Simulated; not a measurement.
## Ca: what changed settings do

The reference input for the program (plane-wave DFT with PAW):

```yaml
crystal:
  lattice:
    - [3.9575547823, 0.0, 0.0]
    - [-1.9787773911, 3.4273429783, 0.0]
    - [0.0, 0.0, 12.86942104]
  atoms:
    - { symbol: Ca, position: [0.0, 0.0, 0.0] }
    - { symbol: Ca, position: [0.33333333, 0.66666667, 0.25] }
    - { symbol: Ca, position: [0.0, 0.0, 0.5] }
    - { symbol: Ca, position: [0.66666667, 0.33333333, 0.75] }
basis:
  ecutwfc: 420
kpoints:
  mp_grid: { grid: [6, 6, 1] }
hamiltonian:
  xc: pbe
scf:
  occupations: { method: gaussian, width: 0.1 }
output:
  forces: true
  stress: true
  eigenvalues: true
```

Command:

```bash
dft run input.yaml --threads 1 --pin off --max-ram 1331MiB --backend cpu --events-out ev --progress --plain --runs-dir out
```

The run converges in 6 SCF iterations on 7 irreducible k-points: pressure -0.35 GPa, no gap.

The inputs are trials, many of them unsound on purpose. Their numbers show the effect of the settings and aren't properties of the material. Each trial's input is given as a difference from the reference's; energies are extrapolated to zero smearing where there is one, and pressure is positive in compression. Charged cells sit in a uniform background, and their pressures hang on that convention.

**Question.** Trial 1 (atom left out):

```diff
 crystal:
   atoms:
-    - { symbol: Ca, position: [0.0, 0.0, 0.0] }
 basis:
-  ecutwfc: 420
+  ecutwfc: 500
 kpoints:
-  mp_grid: { grid: [6, 6, 1] }
+  mp_grid: { grid: [1, 6, 1] }
 hamiltonian:
-  xc: pbe
+  xc: r2scan
```

What does the program give?

**Answer.** The run converges in 9 SCF iterations on 4 irreducible k-points: pressure -1.68 GPa, largest force 0.241 eV/Å, gap on the sampled k-points 0.48 eV (the reference is a metal, so it comes from the sampling or the changed settings). It warns that the mesh lowers the symmetry.

**Question.** Trial 2:

```diff
 scf:
-  occupations: { method: gaussian, width: 0.1 }
+  occupations: { method: gaussian, width: "0.005 Ry" }
+accuracy: low
```

What does the program give?

**Answer.** The run converges in 6 SCF iterations on 7 irreducible k-points: energy 1.50 meV per atom above the reference, pressure -0.34 GPa, no gap.

**Question.** Trial 3:

```diff
 kpoints:
-  mp_grid: { grid: [6, 6, 1] }
+  mp_grid: { grid: [4, 1, 1], shift: [0, 0, 0.5] }
 hamiltonian:
-  xc: pbe
+  xc: pw92
 scf:
-  occupations: { method: gaussian, width: 0.1 }
+  occupations: { method: tetrahedron }
+  mixing:
+    algorithm: anderson
+    beta: 0.19
+    ndim: 3
+    preconditioner: none
+    q_tf: 0.55
+  max_iter: 57
```

What does the program give?

**Answer.** The program refuses the input:

```text
Error: inconsistent input (scf.mixing.q_tf, scf.mixing.preconditioner): is only consumed by preconditioner: auto | kerker | kerker_dos | resta | local_kerker
```

Next try, with these keys changed back:

```diff
 scf:
-  mixing:
-    algorithm: anderson
-    beta: 0.19
-    ndim: 3
-    preconditioner: none
-    q_tf: 0.55
```

The run converges in 7 SCF iterations on 3 irreducible k-points: pressure -3.10 GPa, largest force 0.022 eV/Å, gap on the sampled k-points 0.68 eV (the reference is a metal, so it comes from the sampling or the changed settings). It warns that the printed bands weren't solved further after the SCF; that the mesh lowers the symmetry; that forces and stress under tetrahedra may miss the energy's slope.

**Question.** Trial 4:

```diff
 crystal:
+  symmetry: { detect: true }
+total_charge: 43
 basis:
-  ecutwfc: 420
+  ecutwfc: "22 Ry"
 kpoints:
-  mp_grid: { grid: [6, 6, 1] }
+  mp_grid: { grid: [3, 3, 1] }
 scf:
+  max_iter: 87
```

How does this run end?

**Answer.** The program refuses the input:

```text
Error: inconsistent input (total_charge): 43 leaves -3.000 electrons of the 40 valence electrons — a charged cell must keep at least one electron
```

Next try, with these keys changed back:

```diff
-total_charge: 43
```

The run converges in 7 SCF iterations on 3 irreducible k-points: energy 88.4 meV per atom above the reference, pressure -0.65 GPa, no gap. It warns that the cutoff lies under the recommended one, 420 eV for these potentials.

**Question.** Trial 5 (atoms moved):

```diff
 crystal:
   atoms:
-    - { symbol: Ca, position: [0.0, 0.0, 0.0] }
-    - { symbol: Ca, position: [0.33333333, 0.66666667, 0.25] }
-    - { symbol: Ca, position: [0.0, 0.0, 0.5] }
-    - { symbol: Ca, position: [0.66666667, 0.33333333, 0.75] }
+    - { symbol: Ca, position: [-0.0989112678, -0.0400726489, -0.0076363983] }
+    - { symbol: Ca, position: [0.3664890265, 0.6730711415, 0.2279149694] }
+    - { symbol: Ca, position: [0.0281757445, -0.0069746786, 0.5034199326] }
+    - { symbol: Ca, position: [0.7806985232, 0.5109587182, 0.7668629624] }
+  symmetry: { tolerance: 0.01 }
 kpoints:
-  mp_grid: { grid: [6, 6, 1] }
+  mp_grid: { kspacing: 0.81 }
 scf:
+  max_iter: 80
+  convergence: { dr2_threshold: "1e-8 eV" }
```

What happens?

**Answer.** The run converges in 8 SCF iterations on 5 irreducible k-points: energy 140 meV per atom above the reference, pressure -0.38 GPa, largest force 0.642 eV/Å, no gap. It warns that the SCF threshold is loose for the stress.

**Question.** Trial 6 (volume scaled):

```diff
 crystal:
   lattice:
-    - [3.9575547823, 0.0, 0.0]
-    - [-1.9787773911, 3.4273429783, 0.0]
-    - [0.0, 0.0, 12.86942104]
+    - [3.7852649753, 0.0, 0.0]
+    - [-1.8926324876, 3.2781356287, 0.0]
+    - [0.0, 0.0, 12.3091584058]
 hamiltonian:
-  xc: pbe
+  xc: pbesol
 scf:
-  occupations: { method: gaussian, width: 0.1 }
+  occupations: { method: methfessel_paxton, width: 0.14 }
+  max_iter: 20
 output:
+  dos: { projected: true }
```

What does the program give?

**Answer.** The run converges in 6 SCF iterations on 7 irreducible k-points: pressure 1.55 GPa, no gap.

Timing: 7 of the runs behind this (inputs of 3 to 4 atoms) took 1.5 to 10 s of wall time each (median 3.1 s), on one thread (processor not recorded). Of these: PBE single point (4 runs, 4 atoms), 1.5 to 3.5 s each; PBEsol single point (4 atoms), 3.1 s; r2SCAN single point (3 atoms), 10 s. Each time covers all that its run computed. The program was a development build.
